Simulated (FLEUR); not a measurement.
# TlCl (Pm-3m) in FLEUR: notebook

The runs below take TlCl through equation of state, band structure, with LDA, PBEsol.

Program: FLEUR MaX-R8.1 (later development tree). These are calculated values, not measurements. Logs are shortened: lines on timing, memory, paths and dates and some standing lists are left out, and cuts for length are marked.

### Step 1. Starting point

It takes space group Pm-3m (No. 221, cubic). The conventional cell has a = 3.834 Å, b = 3.834 Å, c = 3.834 Å, α = 90.00°, β = 90.00°, γ = 90.00°. Tl (site symmetry m-3m) has 8 Cl at 3.32 Å as nearest neighbours. Cl (site symmetry m-3m) is surrounded by 8 Tl at 3.32 Å.

### Step 2. Equation of state, LDA, 26.49 Å³/atom (volume scaled by 0.94)

Contents of inp.xml:

```xml
<?xml version="1.0" encoding="UTF-8" standalone="no"?>
<fleurInput fleurInputVersion="0.39">
   <comment>
      TlCl                                                                                                
   </comment>
   <calculationSetup>
      <cutoffs Kmax="4.1" Gmax="12.7" GmaxXC="12.7" numbands="0"/>
      <scfLoop itmax="60" minDistance="0.00001" maxIterBroyd="15" imix="Anderson" alpha="0.05" precondParam="0.0" spinf="2.0" sdNocoIR="T"/>
      <coreElectrons ctail="T" frcor="F" kcrel="0" coretail_lmax="0"/>
      <xcFunctional name="vwn" relativisticCorrections="F"/>
      <magnetism jspins="1"/>
      <soc l_soc="F" theta="0.0" phi="0.0" spav="F"/>
      <expertModes spex="0" secvar="F"/>
      <geometryOptimization l_f="F" forcealpha="1.0" forcemix="BFGS" epsdisp="0.00001" epsforce="0.00001"/>
      <ldaU l_linMix="F" mixParam="0.05" spinf="1.0"/>
   </calculationSetup>
   <cell>
      <bzIntegration valenceElectrons="26.0" mode="hist" fermiSmearingEnergy="0.00183747">
         <kPointListSelection listName="default-1"/>
         <!-- k-points included here -->
         <xi:include xmlns:xi="http://www.w3.org/2001/XInclude" href="kpts.xml"> </xi:include>
      </bzIntegration>
      <!-- symmetry operations included here -->
      <xi:include xmlns:xi="http://www.w3.org/2001/XInclude" href="sym.xml"> </xi:include>
      <bulkLattice scale="0.9795861087">
         <bravaisMatrix>
            <row-1>    7.2452099617163999     0.0000000000000000     0.0000000000000000</row-1>
            <row-2>    0.0000000000000000     7.2452099617163999     0.0000000000000000</row-2>
            <row-3>    0.0000000000000000     0.0000000000000000     7.2452099617163999</row-3>
         </bravaisMatrix>
      </bulkLattice>
   </cell>
   <atomSpecies>
      <species name="Thallium (Tl)" element="Tl" atomicNumber="81">
         <mtSphere radius="2.66" gridPoints="879" logIncrement="0.015"/>
         <atomicCutoffs lmax="10" lnonsphr="10"/>
         <electronConfig flipSpins="F">
            <coreConfig>(1s1/2) (2s1/2) (2p1/2) (2p3/2) (3s1/2) (3p1/2) (3p3/2) (4s1/2) (3d3/2) (3d5/2) (4p1/2) (4p3/2) (4d3/2) (4d5/2) (4f5/2) (4f7/2) (5s1/2)</coreConfig>
            <valenceConfig>(5p1/2) (5p3/2) (6s1/2) (5d3/2) (5d5/2) (6p1/2) (6p3/2)</valenceConfig>
            <stateOccupation state="(6p1/2)" spinUp="0.166667" spinDown="0.166667"/>
            <stateOccupation state="(6p3/2)" spinUp="0.333333" spinDown="0.333333"/>
         </electronConfig>
         <energyParameters s="6" p="6" d="5" f="5"/>
         <lo type="SCLO" l="1" n="5" eDeriv="0"/>
         <lo type="SCLO" l="1" n="5" eDeriv="1"/>
         <lo type="SCLO" l="0" n="6" eDeriv="2"/>
         <lo type="SCLO" l="2" n="5" eDeriv="2"/>
         <lo type="SCLO" l="3" n="5" eDeriv="2"/>
      </species>
      <species name="Chlorine (Cl)" element="Cl" atomicNumber="17">
         <mtSphere radius="2.66" gridPoints="879" logIncrement="0.014"/>
         <atomicCutoffs lmax="10" lnonsphr="10"/>
         <electronConfig flipSpins="F">
            <coreConfig>(1s1/2) (2s1/2) (2p1/2) (2p3/2)</coreConfig>
            <valenceConfig>(3s1/2) (3p1/2) (3p3/2)</valenceConfig>
            <stateOccupation state="(3p1/2)" spinUp="0.833333" spinDown="0.833333"/>
            <stateOccupation state="(3p3/2)" spinUp="1.666667" spinDown="1.666667"/>
         </electronConfig>
         <energyParameters s="3" p="3" d="3" f="4"/>
         <lo type="SCLO" l="0" n="3" eDeriv="2"/>
         <lo type="SCLO" l="1" n="3" eDeriv="2"/>
         <lo type="SCLO" l="2" n="3" eDeriv="2"/>
         <lo type="SCLO" l="3" n="4" eDeriv="2"/>
      </species>
   </atomSpecies>
   <atomGroups>
      <atomGroup species="Thallium (Tl)">
         <relPos label="                   1">.0000000000 .0000000000 .0000000000</relPos>
         <force calculate="T" relaxXYZ="TTT"/>
      </atomGroup>
      <atomGroup species="Chlorine (Cl)">
         <relPos label="                   2">1.000/2.000 1.000/2.000 1.000/2.000</relPos>
         <force calculate="T" relaxXYZ="TTT"/>
      </atomGroup>
   </atomGroups>
   <output dos="F" band="F" slice="F">
      <checks vchk="F" cdinf="F"/>
      <bandDOS minEnergy="-.5*Htr" maxEnergy="0.5*Htr" sigma="0.015" storeEVData="T"/>
      <vacuumDOS vacdos="F" integ="F" star="F" nstars="0" locx1="0.0" locy1="0.0" locx2="0.0" locy2="0.0" nstm="0" tworkf="0.0"/>
      <unfoldingBand unfoldBand="F" supercellX="1" supercellY="1" supercellZ="1"/>
      <plotting iplot="0" polar="F">
         <plot TwoD="T" vec1="  1.0  0.0  0.0" vec2="  0.0  1.0  0.0" vec3="  0.0  0.0  1.0" zero="  0.0  0.0  0.0" file="plot"/>
      </plotting>
      <chargeDensitySlicing numkpt="0" minEigenval="0.0" maxEigenval="0.0" nnne="0" pallst="F"/>
      <specialOutput eonly="F"/>
      <moessbauerParams electricFieldGradient="T" isomerShift="T" coreHyperfine="T" valenceHyperfine="T"/>
      <magneticCircularDichroism mcd="F" energyLo="-10.0" energyUp="0.0"/>
   </output>
  <!-- We include the file relax.xml here to enable relaxations (see documentation) -->
  <xi:include xmlns:xi="http://www.w3.org/2001/XInclude" href="relax.xml"> <xi:fallback/> </xi:include>
</fleurInput>
```

Potentials or basis: all-electron, FLAPW.

Launch:

```
inpgen -f crystal.txt -profile fastHighL
# inp.xml edited to the form shown
fleur_MPI
```

Standard output:

```text
Welcome to FLEUR        (www.flapw.de)
      MaX-Release 8.1          (www.max-centre.eu)

 ========== k-point set info ==========
 Selected k-point list: default-1
 k-point list type: mesh
 7 x 7 x 7
 Number of k points: 20

 ------------Calculation Setup---------------------------
 Number of MPI-tasks      :            1
 Number of PE/node        :            1
 Number of OMP-threads    :            1
 Most efficient MPI parallelization for:
           1           2           4           5          10          20
 Additional eigenvalue parallelization possible
 Number of basis functions:          507
 Approximate size of matrices (H+S) per k-point:         0.004 GB
 --------------------------------------------------------
 Iteration:     1   Distance:       9.02088812 me/bohr^3
 Iteration:     2   Distance:       8.28246292 me/bohr^3
 Iteration:     3   Distance:       4.29929175 me/bohr^3
 Iteration:     4   Distance:       2.43455574 me/bohr^3
 Iteration:     5   Distance:       0.72234694 me/bohr^3
 Iteration:     6   Distance:       0.21103588 me/bohr^3
 Iteration:     7   Distance:       0.20921410 me/bohr^3
 Iteration:     8   Distance:       0.02217842 me/bohr^3
 Iteration:     9   Distance:       0.01200328 me/bohr^3
 Iteration:    10   Distance:       0.00479127 me/bohr^3
 Iteration:    11   Distance:       0.00040875 me/bohr^3
 Iteration:    12   Distance:       0.00035484 me/bohr^3
 Iteration:    13   Distance:       0.00008000 me/bohr^3
 Iteration:    14   Distance:       0.00000730 me/bohr^3

 ********************************************************************
 Run finished successfully
 Stop message:
   all done
 ********************************************************************
```

out.xml (last iteration):

```text
<iteration numberForCurrentRun="   14" overallNumber="   14">
         <energyParameters units="Htr">
            <atomicEP atomType="1" spin="1" branch="6s" branchLowest="-4.47" branchHighest="0.67" value="-0.0508259376"/>
            <atomicEP atomType="1" spin="1" branch="6p" branchLowest="-2.45" branchHighest="1.50" value="0.1977892410"/>
            <atomicEP atomType="1" spin="1" branch="5d" branchLowest="-13.40" branchHighest="-0.14" value="-0.2012111682"/>
            <atomicEP atomType="1" spin="1" branch="5f" branchLowest="-3.86" branchHighest="1.92" value="0.5239995005"/>
            <loAtomicEP atomType="1" spin="1" branch="5p" branchLowest="-22.02" branchHighest="-2.45" value="-2.5103231233"/>
            <loAtomicEP atomType="1" spin="1" branch="5p" branchLowest="-22.02" branchHighest="-2.45" value="-2.5103231233"/>
            <loAtomicEP atomType="1" spin="1" branch="6s" branchLowest="-4.47" branchHighest="0.67" value="-0.0508259376"/>
            <loAtomicEP atomType="1" spin="1" branch="5d" branchLowest="-13.40" branchHighest="-0.14" value="-0.2281130024"/>
            <loAtomicEP atomType="1" spin="1" branch="5f" branchLowest="-3.86" branchHighest="1.92" value="0.5239888120"/>
            <atomicEP atomType="2" spin="1" branch="3s" branchLowest="-8.83" branchHighest="-0.22" value="-0.3690986636"/>
            <atomicEP atomType="2" spin="1" branch="3p" branchLowest="-6.62" branchHighest="0.32" value="0.0561333599"/>
            <atomicEP atomType="2" spin="1" branch="3d" branchLowest="-9.99" branchHighest="1.11" value="0.4674365192"/>
            <atomicEP atomType="2" spin="1" branch="4f" branchLowest="-9.99" branchHighest="2.74" value="0.6569720182"/>
            <loAtomicEP atomType="2" spin="1" branch="3s" branchLowest="-8.83" branchHighest="-0.22" value="-0.3690986636"/>
            <loAtomicEP atomType="2" spin="1" branch="3p" branchLowest="-6.62" branchHighest="0.32" value="0.0547518889"/>
            <loAtomicEP atomType="2" spin="1" branch="3d" branchLowest="-9.99" branchHighest="1.11" value="0.4674259213"/>
            <loAtomicEP atomType="2" spin="1" branch="4f" branchLowest="-9.99" branchHighest="2.74" value="0.6569739751"/>
         </energyParameters>
         <eigenvalues>
            <eigenvaluesAt spin="1" ikpt="1" k_x="0.00000000" k_y="0.00000000" k_z="0.00000000">
                      -2.4517030652       -2.4517030652       -2.4517030652       -0.3870219350       -0.2376326648
                      -0.2376326648       -0.2266975299       -0.2266975299       -0.2266975299       -0.0476629721
                       0.0644021587        0.0644021587        0.0644021587        0.4042402329        0.4042402329
                       0.4210914944        0.4210914944        0.4210914944        0.6081659030        0.6395492366
                       0.6395492366
            </eigenvaluesAt>
            <eigenvaluesAt spin="1" ikpt="2" k_x="0.00000000" k_y="0.00000000" k_z="0.14285714">
                      -2.4517096058       -2.4517025331       -2.4517025331       -0.3849224544       -0.2374940998
                      -0.2361579541       -0.2274423678       -0.2274423678       -0.2266288032       -0.0563242692
                       0.0677514212        0.0677514212        0.0717896800        0.3473547938        0.4084401220
                       0.4101954672        0.4101954672        0.4606617460        0.6362392358        0.6362392358
                       0.6387100419
            </eigenvaluesAt>
            <eigenvaluesAt spin="1" ikpt="3" k_x="0.00000000" k_y="0.00000000" k_z="0.28571429">
                      -2.4517243875       -2.4517016850       -2.4517016850       -0.3799666026       -0.2371858881
                      -0.2330253543       -0.2290909061       -0.2290909061       -0.2264772763       -0.0738936279
                       0.0756593374        0.0756593374        0.0925871331        0.2699611966        0.3863336473
[... 23 lines left out ...]
            <state n="1" l="0" j="0.5" energy="-3138.9464431210" weight="1.0000000000"/>
            <state n="2" l="0" j="0.5" energy="-558.1984003887" weight="1.0000000000"/>
            <state n="2" l="1" j="0.5" energy="-535.8937792249" weight="1.0000000000"/>
            <state n="2" l="1" j="1.5" energy="-460.0473667762" weight="2.0000000000"/>
            <state n="3" l="0" j="0.5" energy="-132.9583911787" weight="1.0000000000"/>
            <state n="3" l="1" j="0.5" energy="-122.8930072297" weight="1.0000000000"/>
[... 9 lines left out ...]
            <state n="4" l="3" j="3.5" energy="-3.7866201073" weight="4.0000000000"/>
            <state n="5" l="0" j="0.5" energy="-4.4731985276" weight="1.0000000000"/>
         </coreStates>
         <coreStates atomType="     2" atomicNumber=" 17" spin="1" kinEnergy="    442.7484782567" eigValSum="   -258.0611416712" lostElectrons=" 0.000001">
            <state n="1" l="0" j="0.5" energy="-100.3322887252" weight="1.0000000000"/>
            <state n="2" l="0" j="0.5" energy="-8.8312759180" weight="1.0000000000"/>
            <state n="2" l="1" j="0.5" energy="-6.6637984131" weight="1.0000000000"/>
            <state n="2" l="1" j="1.5" energy="-6.6016038896" weight="2.0000000000"/>
         </coreStates>
         <allElectronCharges>
            <spinDependentCharge spin="1" total="98.0000000" interstitial="2.2394604" mtSpheres="95.7605396"/>
            <totalCharge value="97.9999999983"/>
         </allElectronCharges>
         <moessbauerParams unitsHFF="kG" unitsIS="e/bohr^3" unitsEFG="Htr/bohr^2">
            <coreIsomerShift atomType="1" isTotal="2734965.77871">
               <shell n="1" l="0" isomerShift="2251736.71906"/>
               <shell n="2" l="0" isomerShift="344125.74767"/>
               <shell n="2" l="1" isomerShift="26461.13819"/>
               <shell n="3" l="0" isomerShift="79288.05135"/>
               <shell n="3" l="1" isomerShift="6845.31980"/>
               <shell n="4" l="0" isomerShift="20450.64103"/>
               <shell n="3" l="2" isomerShift="0.00286"/>
               <shell n="4" l="1" isomerShift="1742.77323"/>
               <shell n="4" l="2" isomerShift="0.00079"/>
               <shell n="4" l="3" isomerShift="0.00000"/>
               <shell n="5" l="0" isomerShift="4315.38473"/>
            </coreIsomerShift>
            <coreIsomerShift atomType="2" isTotal="3545.15359">
               <shell n="1" l="0" isomerShift="3286.45252"/>
               <shell n="2" l="0" isomerShift="258.17898"/>
               <shell n="2" l="1" isomerShift="0.52208"/>
            </coreIsomerShift>
            <isomerShift atomType="1" nucleusRadius="0.0001391" averageDensity="2735412.23958"/>
            <isomerShift atomType="2" nucleusRadius="0.0000776" averageDensity="3572.07803"/>
            <electricFieldGradient atomType="1" VXX="0.00000" VYY="0.00000" VZZ="0.00000" asymParam="0.00000">
            </electricFieldGradient>
            <electricFieldGradient atomType="2" VXX="0.00000" VYY="0.00000" VZZ="0.00000" asymParam="0.00000">
            </electricFieldGradient>
         </moessbauerParams>
         <totalEnergy                                    value="   -20737.8673172796" units="Htr">
            <sumOfEigenvalues                            value="   -12779.7578232009">
               <coreElectrons value="-12762.2892319634"/>
               <valenceElectrons value="-17.4685912375"/>
            </sumOfEigenvalues>
            <densityCoulombPotentialIntegral value="-36210.5227446424"/>
            <densityEffectivePotentialIntegral value="-36738.4451250683"/>
            <chargeDenXCDenIntegral value="-397.7499033766"/>
            <FockExchangeEnergyValence value="0.0000000000"/>
            <FockExchangeEnergyCore value="0.0000000000"/>
            <atomTypeDependentContributions atomType="1">
               <electronNucleiInteractionDifferentMTs value="25605.4745470891"/>
               <MadelungTerm value="-35.0488022800"/>
            </atomTypeDependentContributions>
            <atomTypeDependentContributions atomType="2">
               <electronNucleiInteractionDifferentMTs value="549.1273670256"/>
               <MadelungTerm value="-3.8926270545"/>
            </atomTypeDependentContributions>
            <tkbTimesEntropy value="0.0000000000"/>
            <freeEnergy value="-20737.8673172796"/>
            <extrapolationTo0K value="-20737.8673172796"/>
         </totalEnergy>
         <densityConvergence units="me/bohr^3">
            <chargeDensity spin="1" distance="0.0000072984"/>
         </densityConvergence>
      </iteration>
```

Run time: 30 s. Hardware: 1 thread of Intel Xeon Platinum 8259CL at 2.50GHz (Skylake/Cascade Lake), shared host; peak memory 0.07 GiB.

Results:

- Free energy: -564306.1175 eV
- Band gap on the k mesh: 2.29 eV, direct
- Valence electrons inside the program's atomic spheres: Tl 17.18; Cl 6.58 (radii Tl 2.66, Cl 2.66 bohr)

Caveat: spin-orbit coupling is left out, which as a rule narrows the gap of such compounds by several tenths of an eV; an odd mesh through Γ misses points on the zone boundary, where band edges often lie.

### Step 3. Equation of state, LDA, 27.05 Å³/atom (volume scaled by 0.96)

Edit inp.xml of step 2 so:

```diff
@@ -24,3 +24,3 @@
       <xi:include xmlns:xi="http://www.w3.org/2001/XInclude" href="sym.xml"> </xi:include>
-      <bulkLattice scale="0.9795861087">
+      <bulkLattice scale="0.9864848297">
          <bravaisMatrix>
```

Potentials or basis: all-electron, FLAPW.

Launch:

```
inpgen -f crystal.txt -profile fastHighL
# inp.xml edited to the form shown
fleur_MPI
```

Wall time 31 s (1 thread of Intel Xeon Platinum 8259CL at 2.50GHz (Skylake/Cascade Lake), shared host); peak memory 0.07 GiB.

The run converged. Its results:

```yaml
Free_energy: -564306.1037 eV
Band_gap_on_the_k_mesh: 2.31 eV, direct
Valence_electrons_inside_the_program's_atomic_spheres: Tl 17.17; Cl 6.58 (radii Tl 2.66, Cl 2.66 bohr)
```

Caveat: spin-orbit coupling is left out, which as a rule narrows the gap of such compounds by several tenths of an eV; an odd mesh through Γ misses points on the zone boundary, where band edges often lie.

### Step 4. Equation of state, LDA, 28.18 Å³/atom

Edit inp.xml of step 3 so:

```diff
@@ -24,3 +24,3 @@
       <xi:include xmlns:xi="http://www.w3.org/2001/XInclude" href="sym.xml"> </xi:include>
-      <bulkLattice scale="0.9864848297">
+      <bulkLattice scale="1.0000000000">
          <bravaisMatrix>
```

Launch:

```
inpgen -f crystal.txt -profile fastHighL
# inp.xml edited to the form shown
fleur_MPI
```

It took 32 s on 1 thread of Intel Xeon Platinum 8259CL at 2.50GHz (Skylake/Cascade Lake), shared host; peak memory 0.07 GiB.

It converged, with:

| Property | Result |
| --- | --- |
| Free energy | -564306.0652 eV |
| Band gap on the k mesh | 2.36 eV, direct |
| Valence electrons inside the program's atomic spheres | Tl 17.15; Cl 6.56 (radii Tl 2.66, Cl 2.66 bohr) |

Caveat: spin-orbit coupling is left out, which as a rule narrows the gap of such compounds by several tenths of an eV; an odd mesh through Γ misses points on the zone boundary, where band edges often lie.

### Step 5. Equation of state, LDA, 29.31 Å³/atom (volume scaled by 1.04)

Edit inp.xml of step 4 so:

```diff
@@ -24,3 +24,3 @@
       <xi:include xmlns:xi="http://www.w3.org/2001/XInclude" href="sym.xml"> </xi:include>
-      <bulkLattice scale="1.0000000000">
+      <bulkLattice scale="1.0131594038">
          <bravaisMatrix>
```

Launch:

```
inpgen -f crystal.txt -profile fastHighL
# inp.xml edited to the form shown
fleur_MPI
```

Wall time 35 s (1 thread of Intel Xeon Platinum 8259CL at 2.50GHz (Skylake/Cascade Lake), shared host); peak memory 0.07 GiB.

The run converged. Its results:

| Item | Value |
| --- | --- |
| Free energy | -564306.0154 eV |
| Band gap on the k mesh | 2.40 eV, direct |
| Valence electrons inside the program's atomic spheres | Tl 17.14; Cl 6.55 (radii Tl 2.66, Cl 2.66 bohr) |

Caveat: spin-orbit coupling is left out, which as a rule narrows the gap of such compounds by several tenths of an eV; an odd mesh through Γ misses points on the zone boundary, where band edges often lie.

### Step 6. Equation of state, LDA, 29.87 Å³/atom (volume scaled by 1.06)

Edit inp.xml of step 5 so:

```diff
@@ -24,3 +24,3 @@
       <xi:include xmlns:xi="http://www.w3.org/2001/XInclude" href="sym.xml"> </xi:include>
-      <bulkLattice scale="1.0131594038">
+      <bulkLattice scale="1.0196128224">
          <bravaisMatrix>
```

Potentials or basis: all-electron, FLAPW.

Launch:

```
inpgen -f crystal.txt -profile fastHighL
# inp.xml edited to the form shown
fleur_MPI
```

Run time: 35 s. Hardware: 1 thread of Intel Xeon Platinum 8259CL at 2.50GHz (Skylake/Cascade Lake), shared host; peak memory 0.07 GiB.

It converged, with:

```yaml
Free_energy: -564305.9872 eV
Band_gap_on_the_k_mesh: 2.42 eV, direct
Valence_electrons_inside_the_program's_atomic_spheres: Tl 17.13; Cl 6.54 (radii Tl 2.66, Cl 2.66 bohr)
```

Caveat: spin-orbit coupling is left out, which as a rule narrows the gap of such compounds by several tenths of an eV; an odd mesh through Γ misses points on the zone boundary, where band edges often lie.

### Step 7. Equation of state, LDA

Potentials or basis: all-electron, FLAPW.

This step only gathers the single runs of the series.

What came out:

```
Equilibrium volume : 25.17 Å³/atom (rough: see the caveat)
Bulk modulus       : 37 GPa (rough)
```

Energy against volume, from the lowest point:
```
volume (Å³/atom)  energy (meV/atom)
          26.488               0.00
          27.052               6.92
          28.179              26.13
          29.306              51.03
          29.870              65.16
```

Caveat: the minimum lies near or beyond the end of the volumes run. Spin-orbit coupling is left out, which matters for the levels of Tl.

[end of part 1 of 2]
